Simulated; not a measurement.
# ZrO2: random displacements

The task, for ZrO2: see what random moves of the atoms cost.

The COD entry's cell or inner coordinates are ideal or old and differ from later refinements, so a difference from it is no clean test against experiment.

Program: an electronic-structure code. Level of theory: DFT PBE, scalar-relativistic, plane waves, PAW. These are calculated values, not measurements.

3 further runs of the same task are left out: 3 set aside as unsound or not needed. Runs told in other sessions of the task aren't counted.

**1. The starting structure**

Symmetry: Fm-3m, No. 225, cubic system. Conventional cell: a = 5.116 Å, b = 5.116 Å, c = 5.116 Å, α = 90.00°, β = 90.00°, γ = 90.00°. Zr (site symmetry m-3m) is surrounded by 8 O at 2.22 Å. O (site symmetry -43m) is surrounded by 4 Zr at 2.22 Å.

Coordinates:

```
Zr O
1.0
     5.11580    0.00000    0.00000
     0.00000   -5.11580    0.00000
     0.00000    0.00000   -5.11580
Zr O
4 8
Direct
  0.00000 0.00000 0.00000
  0.50000 0.50000 0.00000
  0.50000 0.00000 0.50000
  0.00000 0.50000 0.50000
  0.25000 0.25000 0.25000
  0.75000 0.75000 0.25000
  0.75000 0.25000 0.75000
  0.25000 0.75000 0.75000
  0.75000 0.75000 0.75000
  0.25000 0.25000 0.75000
  0.25000 0.75000 0.25000
  0.75000 0.25000 0.25000
```

It is built from the cell relaxed beforehand with the same method (11.16 Å³/atom).

**2. Zero of energy**

The cell is repeated 4 times, 12 atoms in all. The reference gives a free energy of -21295.2814 eV, pressure 0.01 GPa, largest force 0.000 eV/Å and gap on the mesh 3.32 eV. It was computed beforehand with the settings of the runs below.

**3. The scan: random displacements**

All atoms are moved at random with no net shift, in some cells together with a random strain.

**4. rms move = 0.360 Å**

Input file input.yaml:

```yaml
crystal:
  lattice:
    - [4.8439753128, -0.0493455655, 0.0964882126]
    - [0.0493455655, -4.8435753463, -0.0525328713]
    - [-0.0964882126, -0.0525328713, -5.2042401335]
  atoms:
    - { symbol: Zr, position: [0.007862661, -0.0145073232, 0.0049392495] }
    - { symbol: Zr, position: [0.5312772547, 0.4551864385, -0.0038063618] }
    - { symbol: Zr, position: [0.5498492128, 0.0674707743, 0.4859801847] }
    - { symbol: Zr, position: [-0.0179494784, 0.5380890922, 0.5609807837] }
    - { symbol: O, position: [0.2313083047, 0.1994997202, 0.1740898653] }
    - { symbol: O, position: [0.7290711188, 0.7780947835, 0.2241558482] }
    - { symbol: O, position: [0.6666695178, 0.3228044673, 0.7164057321] }
    - { symbol: O, position: [0.2807827618, 0.6937955867, 0.715254849] }
    - { symbol: O, position: [0.7292918988, 0.7360863504, 0.7814649631] }
    - { symbol: O, position: [0.323182386, 0.2660500559, 0.7853322959] }
    - { symbol: O, position: [0.2189533518, 0.7623224787, 0.2801555843] }
    - { symbol: O, position: [0.7497010101, 0.1951075754, 0.275047006] }
basis:
  ecutwfc: 420
kpoints:
  mp_grid: { grid: [6, 6, 6] }
hamiltonian:
  xc: pbe
scf:
  occupations: { method: gaussian, width: 0.05 }
output:
  forces: true
  stress: true
  eigenvalues: true
```

The run is started by

```
$ dft run input.yaml --threads 2 --pin off --max-ram 5120MiB --backend cpu --events-out ev --progress --plain --runs-dir out
```

Output, shortened:

```text
Warning: RAYON_NUM_THREADS=2 ignored (pool sized by the plan → 2); use --threads N
[...]
Pseudopotentials: kind: paw
Pseudopotential: Zr, paw, valence charge 12, recommended cutoff 420 eV (normal), Zr.paw
Pseudopotential: O, paw, valence charge 6, recommended cutoff 420 eV (normal), O.paw
Functional definition: PBE
[...]
Crystal: 12 atoms, lattice volume = 122.031 Å³
Basis set: ecut = 420 eV, 2383 PW (Γ), exchange–correlation on 72×72×72 points (8 copies of the dense FFT grid, shifted against one another)
Bands: 60, of which v1, the nominal top of the filled ones, is band 48 counted from 1 (47 counted from 0)
Symmetry: 1 space group operations
Space group: P1 (ITA 1), of the structure as read, at distance tolerance 5.0e-5 Å
[...]
E sigma→0 (E₀):  -21276.984868 eV
Fermi energy:    15.268638 eV
[...]
--- Forces (eV/Å), atoms counted from 1 ---
  atom   1  Zr    -0.80079946     5.20551513     1.43162356
  atom   2  Zr    -2.10107011    -8.41717434   -11.61780107
  atom   3  Zr   -13.93962813    13.36500633    -5.54105500
  atom   4  Zr     1.46113618     0.10850402     5.47169331
  atom   5  O      4.89192796    -7.05133296    -6.80241013
  atom   6  O     -0.36366151     3.87302905    -2.01571172
  atom   7  O     14.12641979     2.27651776     3.60119967
  atom   8  O     -0.43107981    -5.10348520    -3.30437771
[...]
--- Stress (GPa, compression-positive) ---
       85.275032     -30.379253      12.044958
      -30.379252      80.625458      14.879308
       12.044958      14.879308      71.328902
  P = ⅓ Tr σ = 79.0765 GPa (790.765 kbar)
--- Band table (eV; the first three rows and the last of 112) ---
[...]
```

Wall time 46 s (2 threads of Arm Neoverse V2, shared host); peak memory 0.78 GiB.

**5. Changing settings: lower_state_search standard**

input.yaml, as its differences from that of step 4:

```diff
@@ -26,5 +26,6 @@
   occupations: { method: gaussian, width: 0.05 }
+  lower_state_search: standard
 output:
   forces: true
+  eigenvalues: true
   stress: true
-  eigenvalues: true
```

The run is started by

```
$ dft run input.yaml --threads 2 --pin off --max-ram 5120MiB --backend cpu --events-out ev --progress --plain --runs-dir out
```

Output, shortened:

```text
Warning: RAYON_NUM_THREADS=2 ignored (pool sized by the plan → 2); use --threads N
[...]
[... 4 set-up lines as earlier in the session ...]
[...]
Crystal: 12 atoms, lattice volume = 122.031 Å³
[...]
  atom   5  O      4.89192796    -7.05133296    -6.80241013
  atom   6  O     -0.36366151     3.87302905    -2.01571172
  atom   7  O     14.12641979     2.27651776     3.60119967
  atom   8  O     -0.43107981    -5.10348520    -3.30437771
[...]
--- Stress (GPa, compression-positive) ---
       85.275032     -30.379253      12.044958
      -30.379252      80.625458      14.879308
       12.044958      14.879308      71.328902
  P = ⅓ Tr σ = 79.0765 GPa (790.765 kbar)
--- Band table (eV; the first three rows and the last of 112) ---
[...]
```

It took 46 s on 2 threads of Arm Neoverse V2, shared host; peak memory 0.78 GiB.

| run | ending | energy change | pressure (GPa) | gap (eV) | force (eV/Å) | cycles | time |
| --- | --- | --- | --- | --- | --- | --- | --- |
| step 4 | converged | 0 | 79.1 | 1.17 | 20.09 | 9 | 46 s |
| variant | converged | 0.0 meV/atom | 79.1 | 1.17 | 20.09 | 9 | 46 s |

The changed input (search for lower states) leaves the energy the same to the digits printed.

**6. rms move = 0.263 Å**

Input file input.yaml:

```yaml
crystal:
  lattice:
    - [5.0108652909, 0.1837944383, -0.1346768185]
    - [-0.1837944383, -5.196552506, 0.0090781604]
    - [0.1346768185, 0.0090781604, -5.0000712282]
  atoms:
    - { symbol: Zr, position: [-0.0288847817, 0.0163235298, -0.0204863898] }
    - { symbol: Zr, position: [0.5413947178, 0.5331795702, 0.0113572058] }
    - { symbol: Zr, position: [0.5360121367, 0.0104373382, 0.4581400268] }
    - { symbol: Zr, position: [-0.0094953145, 0.5249909588, 0.4921900968] }
    - { symbol: O, position: [0.249697949, 0.2433505436, 0.1946292683] }
    - { symbol: O, position: [0.7540995319, 0.74017653, 0.2734721491] }
    - { symbol: O, position: [0.7434327951, 0.2574463273, 0.8312415019] }
    - { symbol: O, position: [0.2238474639, 0.7366337593, 0.7416572923] }
    - { symbol: O, position: [0.7427905412, 0.7876208422, 0.7531989681] }
    - { symbol: O, position: [0.2692437766, 0.2537332075, 0.7387284825] }
    - { symbol: O, position: [0.2315769355, 0.6568765751, 0.2492377153] }
    - { symbol: O, position: [0.7462842484, 0.2392308179, 0.2766336829] }
basis:
  ecutwfc: 420
kpoints:
  mp_grid: { grid: [6, 6, 6] }
hamiltonian:
  xc: pbe
scf:
  occupations: { method: gaussian, width: 0.05 }
output:
  forces: true
  stress: true
  eigenvalues: true
  write_density: true
  write_potential: true
  elf: true
  volumetric_format: npy
```

The run is started by

```
$ dft run input.yaml --threads 2 --pin off --max-ram 5120MiB --backend cpu --events-out ev --progress --plain --runs-dir out
```

Output, shortened:

```text
[...]
SCF converged after 8 iterations
Free energy (F): -21288.965393 eV
[...]
E sigma→0 (E₀):  -21288.965393 eV
Fermi energy:    14.573608 eV
[...]
--- Forces (eV/Å), atoms counted from 1 ---
  atom   1  Zr     6.56890313    -1.37031310     0.33850106
  atom   2  Zr    -5.42632613     3.18974207     2.07860928
  atom   3  Zr    -8.66672261     1.83359214    -6.47410112
[...]
  atom   5  O      0.69849011     3.26029214    -2.38797646
  atom   6  O      0.01940064    -1.05293047     1.29443588
  atom   7  O      0.06881396    -0.81964197     3.54860216
  atom   8  O      0.67970835    -1.06393145    -1.26977927
[...]
--- Stress (GPa, compression-positive) ---
       28.620806      -8.958634       7.915593
       -8.958634      25.718626      -2.099353
        7.915593      -2.099354      37.357972
  P = ⅓ Tr σ = 30.5658 GPa (305.658 kbar)
--- Band table (eV; the first three rows and the last of 112) ---
[...]
```

Run time: 64 s. Hardware: 2 threads of Arm Neoverse V2, shared host; peak memory 0.8 GiB.

Density in a lattice plane of the grid's cell (edges 5.02 and 5.00 Å, at 0.239 of the third edge), which holds O.

Ten even steps from '0' (0.07 e/Å³) to '9' (7.19 e/Å³):
```
000000000000000012221000
000000000000000146652100
000012321000000269984100
000125764200000258974100
000137996310000124542100
000136886310000011111000
000013443100000000000000
000001111000000000000000
000000000000000000000000
000000000000000000000000
000000000000000000000000
000000000000000112221000
000000100000000136652100
000123321000001259984100
000146763100000258984200
000258985200000135653100
000247874200000011211000
000123432100000000000000
000001110000000000000000
000000000000000000000000
```
Columns run along the first of these edges and rows up along the second, over one cell in 24 and 20 even steps from the bottom left corner. Atoms in the plane (fractional): O at (0.25, 0.19), O at (0.74, 0.83), O at (0.27, 0.74), O at (0.75, 0.28).

ELF in the same plane.

Values, 12 rows by 12 columns:
```
0.07 0.10 0.31 0.41 0.33 0.13 0.07 0.65 0.82 0.76 0.78 0.32
0.08 0.38 0.79 0.79 0.81 0.54 0.07 0.67 0.73 0.40 0.77 0.55
0.09 0.58 0.78 0.43 0.69 0.74 0.10 0.47 0.81 0.74 0.80 0.50
0.09 0.55 0.80 0.71 0.79 0.73 0.14 0.17 0.62 0.74 0.63 0.24
0.06 0.28 0.61 0.74 0.74 0.44 0.08 0.05 0.10 0.16 0.13 0.06
0.03 0.06 0.10 0.15 0.16 0.08 0.06 0.07 0.15 0.26 0.18 0.05
0.05 0.12 0.26 0.27 0.18 0.06 0.06 0.24 0.66 0.79 0.71 0.27
0.07 0.45 0.77 0.80 0.72 0.28 0.08 0.57 0.78 0.60 0.79 0.54
0.08 0.66 0.78 0.59 0.79 0.59 0.09 0.64 0.75 0.43 0.77 0.58
0.08 0.66 0.77 0.45 0.75 0.68 0.09 0.35 0.76 0.80 0.79 0.35
0.06 0.34 0.78 0.81 0.79 0.51 0.07 0.06 0.15 0.22 0.18 0.07
0.08 0.07 0.16 0.22 0.19 0.09 0.04 0.23 0.47 0.47 0.27 0.09
```
Columns run along the first of these edges and rows up along the second, over one cell in 12 and 12 even steps from the bottom left corner. Atoms in the plane (fractional): O at (0.25, 0.19), O at (0.74, 0.83), O at (0.27, 0.74), O at (0.75, 0.28).

Both are smooth fields of the valence electrons: close to the nuclei they are not physical.

The highest ELF values outside the cores: 0.85 in the shell around O, 0.6 Å from O; 0.85 beside O, off the lines to its neighbours, 0.7 Å from O.

**7. At rms move = 0.156 Å**

Input file input.yaml:

```yaml
crystal:
  lattice:
    - [5.1026158371, 0.0856967924, -0.1097759875]
    - [-0.0856967924, -4.82825404, -0.1573378886]
    - [0.1097759875, -0.1573378886, -5.410433448]
  atoms:
    - { symbol: Zr, position: [-0.0070858688, 0.0294847733, 0.0054544581] }
    - { symbol: Zr, position: [0.4734545395, 0.4872623265, 0.0331045059] }
    - { symbol: Zr, position: [0.5301258815, -0.0049767978, 0.5090568197] }
    - { symbol: Zr, position: [0.0016504788, 0.5098692942, 0.4907261203] }
    - { symbol: O, position: [0.248119267, 0.2362335455, 0.2201475506] }
    - { symbol: O, position: [0.7401469865, 0.7604219365, 0.2287147228] }
    - { symbol: O, position: [0.7399240271, 0.2536896215, 0.7483741827] }
    - { symbol: O, position: [0.2572026667, 0.7303857682, 0.7543757965] }
    - { symbol: O, position: [0.7451745364, 0.7133641678, 0.7821032393] }
    - { symbol: O, position: [0.2528675626, 0.2484793304, 0.7653050613] }
    - { symbol: O, position: [0.2742404699, 0.766422054, 0.2238706548] }
    - { symbol: O, position: [0.7441794528, 0.2693639799, 0.2387668879] }
basis:
  ecutwfc: 420
kpoints:
  mp_grid: { grid: [6, 6, 6] }
hamiltonian:
  xc: pbe
scf:
  occupations: { method: gaussian, width: 0.05 }
output:
  forces: true
  stress: true
  eigenvalues: true
```

The run is started by

```
$ dft run input.yaml --threads 2 --pin off --max-ram 5120MiB --backend cpu --events-out ev --progress --plain --runs-dir out
```

Output, shortened:

```text
Warning: RAYON_NUM_THREADS=2 ignored (pool sized by the plan → 2); use --threads N
[...]
[... 4 set-up lines as earlier in the session ...]
[...]
Crystal: 12 atoms, lattice volume = 133.068 Å³
[...]
  atom   5  O     -2.50948451     0.83197797    -4.53979635
  atom   6  O      1.11166935    -0.01160595    -3.13961128
  atom   7  O      0.78399340     2.10303178     1.38994245
  atom   8  O     -0.90656845    -1.21907483     1.99865732
[...]
--- Stress (GPa, compression-positive) ---
       11.401205      -5.548670       5.202954
       -5.548670      32.665534      -4.003100
        5.202954      -4.003099     -15.243303
  P = ⅓ Tr σ = 9.6078 GPa (96.078 kbar)
--- Band table (eV; the first three rows and the last of 112) ---
[...]
```

Run time: 54 s. Hardware: 2 threads of Arm Neoverse V2, shared host; peak memory 0.82 GiB.

(Part 1 of 3 ends here.)
